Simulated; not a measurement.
# NbRh3 (Pm-3m): equation of state

Aim: energy against volume of NbRh3 in PBE, for its equilibrium volume and stiffness.

All numbers are computed with an electronic-structure code; they aren't measurements. Logs are shortened: lines on timing, memory, paths and dates and some standing lists are left out, and cuts for length are marked.

## Step 1: Starting point

It takes space group Pm-3m (No. 221, cubic). Conventional cell: a = 3.865 Å, b = 3.865 Å, c = 3.865 Å, α = 90.00°, β = 90.00°, γ = 90.00°. Rh (site symmetry 4/mmm) has 8 Rh at 2.73 Å and 4 Nb at 2.73 Å as nearest neighbours. Nb (site symmetry m-3m) is surrounded by 12 Rh at 2.73 Å.

## Step 2: Single point, PBE, 13.57 Å³/atom (volume scaled by 0.94)

The input, input.yaml:

```yaml
crystal:
  lattice:
    - [3.7861003102, 0.0, 0.0]
    - [0.0, 3.7861003102, 0.0]
    - [0.0, 0.0, 3.7861003102]
  atoms:
    - { symbol: Rh, position: [0.5, 0.5, 0.0] }
    - { symbol: Rh, position: [0.5, 0.0, 0.5] }
    - { symbol: Rh, position: [0.0, 0.5, 0.5] }
    - { symbol: Nb, position: [0.0, 0.0, 0.0] }
hamiltonian:
  xc: pbe
  pseudopotentials: { kind: paw }
kpoints:
  mp_grid: { grid: [7, 7, 7] }
scf:
  occupations: { method: fermi_dirac, width: 0.05 }
output:
  forces: true
  stress: true
  eigenvalues: true
  write_density: true
  write_potential: true
  elf: true
  volumetric_format: npy
```

Potentials or basis: built-in PAW.

Launch:

```
> dft run input.yaml --threads 2 --pin off --max-ram 5120MiB --backend cpu --events-out ev --progress --plain --runs-dir out
```

The program printed:

```text
Warning: RAYON_NUM_THREADS=2 ignored (pool sized by the plan → 2); use --threads N
Engine: dft, x86_64-unknown-linux-gnu
Pseudopotentials: kind: paw
Pseudopotential: Rh, paw, valence charge 17, recommended cutoff 420 eV (normal), Rh.paw
Pseudopotential: Nb, paw, valence charge 13, recommended cutoff 420 eV (normal), Nb.paw
Functional definition: PBE
  parameter kappa = 0.804
  parameter beta = 0.06672455060314922
  exchange = pbe_x(kappa = kappa, mu = beta*pi^2/3)
  correlation = pbe_c(beta = beta)
Crystal: 4 atoms, lattice volume = 54.272 Å³
Basis set: ecut = 420 eV, 1045 PW (Γ), exchange–correlation on 54×54×54 points (8 copies of the dense FFT grid, shifted against one another)
Bands: 39, of which v1, the nominal top of the filled ones, is band 32 counted from 1 (31 counted from 0)
Symmetry: 48 space group operations
Space group: Pm-3m (ITA 221), of the structure as read, at distance tolerance 3.8e-5 Å
k-points: 20 of 343
Non-local potential: Rh, projectors of the file, l = 0: 3, l = 1: 2, l = 2: 2, l = 3: 1
Non-local potential: Nb, projectors of the file, l = 0: 3, l = 1: 2, l = 2: 2, l = 3: 1
PAW form: soft (Blöchl's): semilocal exchange-correlation on the pseudo side does not see the compensation charge
PAW one-centre angular grid: Rh, 590 points (default); XC on 64 Gauss nodes
PAW one-centre angular grid: Nb, 590 points (default); XC on 64 Gauss nodes
Initial density: superposition of atomic densities (neutral atoms: chi_scale 0, normalization atom), corrected by the library's trained network
Initial wavefunctions: pseudopotential atomic-orbital guess
Functional: x = pbe(κ = 0.804, μ = 0.2195149727645171), c = pbe(β = 0.06672455060314922)
SCF iter   1: F=—  HF=-23762.752980 eV  |F-HF|=—  |Δ(HF+E_count)|=         —  Δρ=3.11e-3  dr2=3.40e-3  ethr=1.77e-3  ⟨swp⟩=6.0  Hψ=2666  notcnv=0
preconditioner: auto → Kerker (q_TF=auto, 2.804 Å⁻¹)  [metal: Δε(μ)=0.021 eV  Ē_g=5.903 eV  σ=0.050 eV  W_gap=0.10  n_scr=18 (ndim 8)  ℏωp=28.5 eV  f_vac=0.000  D(μ)=2.80/eV (n_scr^D=26)]
SCF iter   2: F=—  HF=-23762.756139 eV  |F-HF|=—  |Δ(HF+E_count)|=   3.16e-3  Δρ=1.64e-3  dr2=8.73e-4  ethr=5.31e-6  ⟨swp⟩=2.4  Hψ=1371  notcnv=0  defer=3
SCF iter   3: F=—  HF=-23762.756439 eV  |F-HF|=—  |Δ(HF+E_count)|=   3.00e-4  Δρ=2.74e-4  dr2=4.71e-5  ethr=1.36e-6  ⟨swp⟩=2.2  Hψ=1143  notcnv=0  defer=3
SCF iter   4: F=—  HF=-23762.756417 eV  |F-HF|=—  |Δ(HF+E_count)|=   2.22e-5  Δρ=1.02e-4  dr2=5.04e-6  ethr=7.36e-8  ⟨swp⟩=1.2  Hψ=779  notcnv=0  defer=3
iter 5 did not close the SCF: its close was put off for the readings that it lacked (scf_convergence_deferred on its scf_iter line)
SCF iter   5: F=-23762.756417 eV  HF=-23762.756417 eV  |F-HF|=3.53e-8  |Δ(HF+E_count)|=   2.78e-7  Δρ=1.31e-5  dr2=9.26e-8  ethr=7.87e-9  ⟨swp⟩=1.6  Hψ=859  notcnv=0  defer=3
SCF iter   6: F=-23762.756417 eV  HF=-23762.756417 eV  |F-HF|=5.40e-9  |Δ(HF+E_count)|=   4.27e-9  Δρ=3.41e-6  dr2=9.66e-9  ethr=1.45e-10  ⟨swp⟩=8.1  Hψ=4613  notcnv=0
SCF 1 converged in 6 iterations: F = -23762.756417 eV  dr2 = 9.66e-9
SCF converged after 6 iterations
Free energy (F): -23762.756417 eV
Harris-Foulkes:  -23762.756417 eV  (|F-HF|=5.40e-9)
Internal energy: -23762.735405 eV  (E = F + TS)
E sigma→0 (E₀):  -23762.745911 eV
Entropy (-TS):   -0.021011 eV (-5.253 meV/atom)
Fermi energy:    23.478537 eV
--- Per-component energies (eV) ---
  E_band       = -215.200254
  E_kinetic    = 2128.466983
  E_local      = -5275.496838  (includes V_loc(G=0)·N_el)
  E_nonlocal   = 1180.726472
  E_hartree    = 1864.725196
  E_xc         = -847.634192
  E_vxc        = -1057.308259  (∫ρ·V_xc dr)
  E_paw        = -13834.036395  (= ΣΔE_a)
  E_vpaw       = -921.040014  (= ΣTr[D̂ρ^β])
  E_aug_tail   = 0.002537  (compensation charges beyond the density's cutoff)
  E_ewald      = -8979.489168
  E_smearing   = -0.021011  (= −TS)
  E_closure    = -0.000000  (closes the sum)
  Σ components = -23762.756417   (vs F -23762.756417, Δ=0.00e0)
--- Forces (eV/Å), atoms counted from 1 ---
  atom   1  Rh     0.00000000     0.00000000    -0.00000000
  atom   2  Rh     0.00000000    -0.00000000     0.00000000
  atom   3  Rh     0.00000000    -0.00000000     0.00000000
  atom   4  Nb     0.00000000    -0.00000000     0.00000000
  max |Σ_I F_I| component: 1.16e-28 eV/Å
--- Stress (GPa, compression-positive) ---
       25.333352      -0.000000       0.000000
        0.000000      25.333352       0.000000
        0.000000       0.000000      25.333352
  P = ⅓ Tr σ = 25.3334 GPa (253.334 kbar)
--- Band table (eV; the first three rows and the last of 20) ---
  k-point 0: bands = ["-55.3266", "-55.2051", "-55.2051", "-31.8455", "-23.4440", "-23.4440", "-23.4440", "-23.1541", "-23.1541", "-23.1541", "-22.8997", "-22.8997", "-22.8997", "-7.9149", "-7.9149", "-7.9149", "15.5501", "16.8036", "16.8036", "17.1632", "17.4000", "17.4000", "17.4000", "20.6214", "20.6214", "20.6214", "22.8339", "22.8339", "23.9498", "24.5241", "24.5241", "24.5241", "26.3723", "26.3723", "27.1723", "27.1723", "27.1723", "27.5676", "27.5676"]
  k-point 1: bands = ["-55.3213", "-55.2104", "-55.2051", "-31.8464", "-23.4289", "-23.4289", "-23.4186", "-23.1589", "-23.1589", "-23.1559", "-22.9251", "-22.9102", "-22.9102", "-7.9355", "-7.9195", "-7.9195", "15.8469", "17.0060", "17.0243", "17.3465", "17.5242", "17.6100", "17.6100", "20.4190", "20.7642", "20.7642", "22.6121", "22.8769", "23.6830", "23.6830", "23.7124", "24.5249", "25.5780", "26.1423", "26.1467", "26.1467", "26.7544", "27.5403", "29.1157"]
  k-point 2: bands = ["-55.3068", "-55.2247", "-55.2049", "-31.8483", "-23.3893", "-23.3893", "-23.3488", "-23.1748", "-23.1748", "-23.1598", "-22.9948", "-22.9342", "-22.9342", "-7.9816", "-7.9299", "-7.9299", "16.6569", "17.5090", "17.6140", "17.8316", "17.8826", "18.2256", "18.2256", "19.8901", "21.1207", "21.1207", "22.0543", "22.1896", "22.1896", "22.8472", "23.1639", "23.7946", "24.5266", "25.0046", "25.0046", "25.6788", "25.8652", "27.4864", "31.1623"]
  k-point 19: bands = ["-55.2489", "-55.2429", "-55.2429", "-31.8405", "-23.5266", "-23.4312", "-23.4312", "-23.4294", "-22.9883", "-22.9883", "-22.9836", "-22.8879", "-22.8879", "-7.9607", "-7.9526", "-7.9526", "17.2886", "17.3791", "17.3791", "17.6327", "20.0233", "20.0233", "20.2451", "20.4722", "20.7189", "20.7189", "20.9983", "20.9983", "23.0885", "23.0885", "23.2629", "24.0574", "24.1622", "25.0496", "25.0496", "26.0540", "26.0540", "26.9377", "27.1406"]
```

Run time: 1.2 s. Hardware: 2 threads of Intel Xeon at 2.60GHz (Ice Lake), shared host; peak memory 0.41 GiB.

What came out:

| Item | Value |
| --- | --- |
| Free energy | -23762.7564 eV |
| Pressure | 25.3 GPa |
| Band gap on the k mesh | none (metal or under the smearing width) |

## Step 3: Single point, PBE, 13.86 Å³/atom (volume scaled by 0.96)

input.yaml, as its differences from that of step 2:

```diff
@@ -2,5 +2,5 @@
   lattice:
-    - [3.7861003102, 0.0, 0.0]
-    - [0.0, 3.7861003102, 0.0]
-    - [0.0, 0.0, 3.7861003102]
+    - [3.8127638669, 0.0, 0.0]
+    - [0.0, 3.8127638669, 0.0]
+    - [0.0, 0.0, 3.8127638669]
   atoms:
@@ -21,5 +21 @@
   eigenvalues: true
-  write_density: true
-  write_potential: true
-  elf: true
-  volumetric_format: npy
```

Potentials or basis: built-in PAW.

Launch:

```
> dft run input.yaml --threads 2 --pin off --max-ram 5120MiB --backend cpu --events-out ev --progress --plain --runs-dir out
```

Wall time 0.97 s (2 threads of Intel Xeon at 2.60GHz (Ice Lake), shared host); peak memory 0.41 GiB.

Results (log left out):

```yaml
Free_energy: -23762.9119 eV
Pressure: 17.9 GPa
Band_gap_on_the_k_mesh: none (metal or under the smearing width)
```

## Step 4: Single point, PBE, 14.15 Å³/atom (volume scaled by 0.98)

input.yaml, as its differences from that of step 3:

```diff
@@ -2,5 +2,5 @@
   lattice:
-    - [3.8127638669, 0.0, 0.0]
-    - [0.0, 3.8127638669, 0.0]
-    - [0.0, 0.0, 3.8127638669]
+    - [3.8390596211, 0.0, 0.0]
+    - [0.0, 3.8390596211, 0.0]
+    - [0.0, 0.0, 3.8390596211]
   atoms:
```

Launch:

```
> dft run input.yaml --threads 2 --pin off --max-ram 5120MiB --backend cpu --events-out ev --progress --plain --runs-dir out
```

Run time: 1 s. Hardware: 2 threads of Intel Xeon at 2.60GHz (Ice Lake), shared host; peak memory 0.42 GiB.

It converged, with:

```
Free energy            : -23763.0168 eV
Pressure               : 11.3 GPa
Band gap on the k mesh : none (metal or under the smearing width)
```

## Step 5: Single point, PBE, 14.43 Å³/atom

input.yaml, as its differences from that of step 4:

```diff
@@ -2,5 +2,5 @@
   lattice:
-    - [3.8390596211, 0.0, 0.0]
-    - [0.0, 3.8390596211, 0.0]
-    - [0.0, 0.0, 3.8390596211]
+    - [3.865, 0.0, 0.0]
+    - [0.0, 3.865, 0.0]
+    - [0.0, 0.0, 3.865]
   atoms:
@@ -21 +21,5 @@
   eigenvalues: true
+  write_density: true
+  write_potential: true
+  elf: true
+  volumetric_format: npy
```

Launch:

```
> dft run input.yaml --threads 2 --pin off --max-ram 5120MiB --backend cpu --events-out ev --progress --plain --runs-dir out
```

Wall time 1.2 s (2 threads of Intel Xeon at 2.60GHz (Ice Lake), shared host); peak memory 0.41 GiB.

It converged, with:

| Property | Result |
| --- | --- |
| Free energy | -23763.0769 eV |
| Pressure | 5.4 GPa |
| Band gap on the k mesh | none (metal or under the smearing width) |

## Step 6: Single point, PBE, 14.72 Å³/atom (volume scaled by 1.02)

input.yaml, as its differences from that of step 5:

```diff
@@ -2,5 +2,5 @@
   lattice:
-    - [3.865, 0.0, 0.0]
-    - [0.0, 3.865, 0.0]
-    - [0.0, 0.0, 3.865]
+    - [3.8905967724, 0.0, 0.0]
+    - [0.0, 3.8905967724, 0.0]
+    - [0.0, 0.0, 3.8905967724]
   atoms:
```

Potentials or basis: built-in PAW.

Launch:

```
> dft run input.yaml --threads 2 --pin off --max-ram 5120MiB --backend cpu --events-out ev --progress --plain --runs-dir out
```

The program printed:

```text
Warning: RAYON_NUM_THREADS=2 ignored (pool sized by the plan → 2); use --threads N
[... 9 set-up lines as earlier in the session ...]
Crystal: 4 atoms, lattice volume = 58.891 Å³
Basis set: ecut = 420 eV, 1189 PW (Γ), exchange–correlation on 54×54×54 points (8 copies of the dense FFT grid, shifted against one another)
Bands: 39, of which v1, the nominal top of the filled ones, is band 32 counted from 1 (31 counted from 0)
[... 1 set-up line as earlier in the session ...]
[... 31 lines left out ...]
  E_nonlocal   = 1180.107494
  E_hartree    = 1976.088273
  E_xc         = -842.781428
  E_vxc        = -1050.694773  (∫ρ·V_xc dr)
  E_paw        = -13833.217529  (= ΣΔE_a)
  E_vpaw       = -919.930595  (= ΣTr[D̂ρ^β])
  E_aug_tail   = 0.002659  (compensation charges beyond the density's cutoff)
  E_ewald      = -8738.311553
  E_smearing   = -0.022997  (= −TS)
  E_closure    = -0.000000  (closes the sum)
  Σ components = -23763.096946   (vs F -23763.096946, Δ=0.00e0)
--- Forces (eV/Å), atoms counted from 1 ---
  atom   1  Rh     0.00000000     0.00000000     0.00000000
  atom   2  Rh     0.00000000    -0.00000000     0.00000000
  atom   3  Rh     0.00000000     0.00000000     0.00000000
  atom   4  Nb    -0.00000000    -0.00000000     0.00000000
  max |Σ_I F_I| component: 2.16e-28 eV/Å
--- Stress (GPa, compression-positive) ---
        0.192113       0.000000       0.000000
        0.000000       0.192113       0.000000
        0.000000       0.000000       0.192113
  P = ⅓ Tr σ = 0.1921 GPa (1.921 kbar)
--- Band table (eV; the first three rows and the last of 20) ---
  k-point 0: bands = ["-57.3557", "-57.2712", "-57.2712", "-34.2094", "-25.4030", "-25.4030", "-25.4030", "-25.1907", "-25.1907", "-25.1907", "-24.9915", "-24.9915", "-24.9915", "-10.2350", "-10.2350", "-10.2350", "13.7688", "15.2872", "15.2872", "15.6287", "15.8422", "15.8422", "15.8422", "18.7078", "18.7078", "18.7078", "20.6566", "20.6566", "21.6279", "22.1319", "22.1319", "22.1319", "23.8199", "23.8199", "24.6753", "24.6753", "24.6753", "24.8831", "24.8831"]
  k-point 1: bands = ["-57.3520", "-57.2748", "-57.2711", "-34.2098", "-25.3917", "-25.3917", "-25.3843", "-25.1941", "-25.1941", "-25.1918", "-25.0105", "-24.9994", "-24.9994", "-10.2487", "-10.2377", "-10.2377", "14.0418", "15.4614", "15.4869", "15.7905", "15.9550", "16.0250", "16.0250", "18.5317", "18.8324", "18.8324", "20.4650", "20.6946", "21.4031", "21.4031", "21.4252", "22.1326", "23.1425", "23.6227", "23.6372", "23.6372", "24.2120", "24.8603", "26.4069"]
  k-point 2: bands = ["-57.3419", "-57.2848", "-57.2711", "-34.2107", "-25.3623", "-25.3623", "-25.3330", "-25.2055", "-25.2055", "-25.1943", "-25.0626", "-25.0176", "-25.0176", "-10.2795", "-10.2439", "-10.2439", "14.7960", "15.8809", "16.0200", "16.2191", "16.2800", "16.5621", "16.5621", "18.0676", "19.1376", "19.1376", "19.9766", "20.0855", "20.0855", "20.6754", "20.9503", "21.4995", "22.1340", "22.6174", "22.6174", "23.2178", "23.3982", "24.8144", "28.3187"]
  k-point 19: bands = ["-57.3017", "-57.2975", "-57.2975", "-34.2059", "-25.4588", "-25.3949", "-25.3949", "-25.3940", "-25.0653", "-25.0653", "-25.0619", "-24.9803", "-24.9803", "-10.2678", "-10.2628", "-10.2628", "15.6570", "15.7466", "15.7466", "15.9209", "18.1923", "18.1923", "18.3872", "18.5868", "18.8047", "18.8047", "19.0431", "19.0431", "20.8603", "20.8603", "21.1115", "21.7254", "21.8189", "22.6412", "22.6412", "23.5248", "23.5248", "24.4004", "24.5414"]
```

rho_z.tsv:

```text
# z_ang	rho[e/angstrom^3]
# format = dft-planar-average/11
# lattice	3.890596772	0.000000000	0.000000000
# lattice	0.000000000	3.890596772	0.000000000
# lattice	0.000000000	0.000000000	3.890596772
# sites	4
# site	45	1.945298386	1.945298386	0.000000000
# site	45	1.945298386	0.000000000	1.945298386
# site	45	0.000000000	1.945298386	1.945298386
# site	41	0.000000000	0.000000000	0.000000000
0.000000	1.715993e0
0.144096	1.627034e0
0.288192	1.394766e0
0.432289	1.084350e0
0.576385	7.732316e-1
0.720481	5.368701e-1
[... 19 lines left out ...]
3.602404	1.394766e0
3.746501	1.627034e0
```

v_z.tsv:

```text
# z_ang	v_es[eV]	v_tot[eV]
# format = dft-planar-average/11
# xc	pbe
# density_cutoff_ev	1680
# datasets	Rh=:simpson_from_first_knot:soft	Nb=:simpson_from_first_knot:soft
# lattice	3.890596772	0.000000000	0.000000000
# lattice	0.000000000	3.890596772	0.000000000
# lattice	0.000000000	0.000000000	3.890596772
# sites	4
# site	45	1.945298386	1.945298386	0.000000000
# site	45	1.945298386	0.000000000	1.945298386
# site	45	0.000000000	1.945298386	1.945298386
# site	41	0.000000000	0.000000000	0.000000000
0.000000	-7.676087e-1	-1.586215e1
0.144096	7.705133e-2	-1.485374e1
0.288192	2.509325e0	-1.194804e1
0.432289	6.164039e0	-7.576745e0
0.576385	1.039181e1	-2.514669e0
0.720481	1.430631e1	2.198947e0
[... 19 lines left out ...]
3.602404	2.509325e0	-1.194804e1
3.746501	7.705133e-2	-1.485374e1
```

It took 1.3 s on 2 threads of Intel Xeon at 2.60GHz (Ice Lake), shared host; peak memory 0.42 GiB.

Results:

```yaml
Free_energy: -23763.0969 eV
Pressure: 0.2 GPa
Band_gap_on_the_k_mesh: none (metal or under the smearing width)
```

## Step 7: Single point, PBE, 15.01 Å³/atom (volume scaled by 1.04)

input.yaml, as its differences from that of step 6:

```diff
@@ -2,5 +2,5 @@
   lattice:
-    - [3.8905967724, 0.0, 0.0]
-    - [0.0, 3.8905967724, 0.0]
-    - [0.0, 0.0, 3.8905967724]
+    - [3.9158610958, 0.0, 0.0]
+    - [0.0, 3.9158610958, 0.0]
+    - [0.0, 0.0, 3.9158610958]
   atoms:
@@ -21,5 +21 @@
   eigenvalues: true
-  write_density: true
-  write_potential: true
-  elf: true
-  volumetric_format: npy
```

Launch:

```
> dft run input.yaml --threads 2 --pin off --max-ram 5120MiB --backend cpu --events-out ev --progress --plain --runs-dir out
```

Run time: 0.94 s. Hardware: 2 threads of Intel Xeon at 2.60GHz (Ice Lake), shared host; peak memory 0.41 GiB.

The run converged. Its results:

* Free energy: -23763.0811 eV
* Pressure: -4.5 GPa
* Band gap on the k mesh: none (metal or under the smearing width)

## Step 8: Single point, PBE, 15.30 Å³/atom (volume scaled by 1.06)

input.yaml, as its differences from that of step 7:

```diff
@@ -2,5 +2,5 @@
   lattice:
-    - [3.9158610958, 0.0, 0.0]
-    - [0.0, 3.9158610958, 0.0]
-    - [0.0, 0.0, 3.9158610958]
+    - [3.9408035587, 0.0, 0.0]
+    - [0.0, 3.9408035587, 0.0]
+    - [0.0, 0.0, 3.9408035587]
   atoms:
@@ -21 +21,5 @@
   eigenvalues: true
+  write_density: true
+  write_potential: true
+  elf: true
+  volumetric_format: npy
```

Launch:

```
> dft run input.yaml --threads 2 --pin off --max-ram 5120MiB --backend cpu --events-out ev --progress --plain --runs-dir out
```

Wall time 1.3 s (2 threads of Intel Xeon at 2.60GHz (Ice Lake), shared host); peak memory 0.4 GiB.

The run converged. Its results:

| Item | Value |
| --- | --- |
| Free energy | -23763.0334 eV |
| Pressure | -8.7 GPa |
| Band gap on the k mesh | none (metal or under the smearing width) |

## Step 9: Equation of state, PBE

Potentials or basis: built-in PAW.

This step only gathers the single runs of the series.

Results:

| Item | Value |
| --- | --- |
| Equilibrium volume | 14.73 Å³/atom |
| Bulk modulus | 252 GPa |
| Pressure derivative of the bulk modulus | 4.8 |

Energy against volume, from the lowest point:
| volume (Å³/atom) | energy (meV/atom) |
| --- | --- |
| 13.568 | 85.13 |
| 13.857 | 46.27 |
| 14.145 | 20.03 |
| 14.434 | 5.00 |
| 14.723 | 0.00 |
| 15.011 | 3.96 |
| 15.300 | 15.89 |
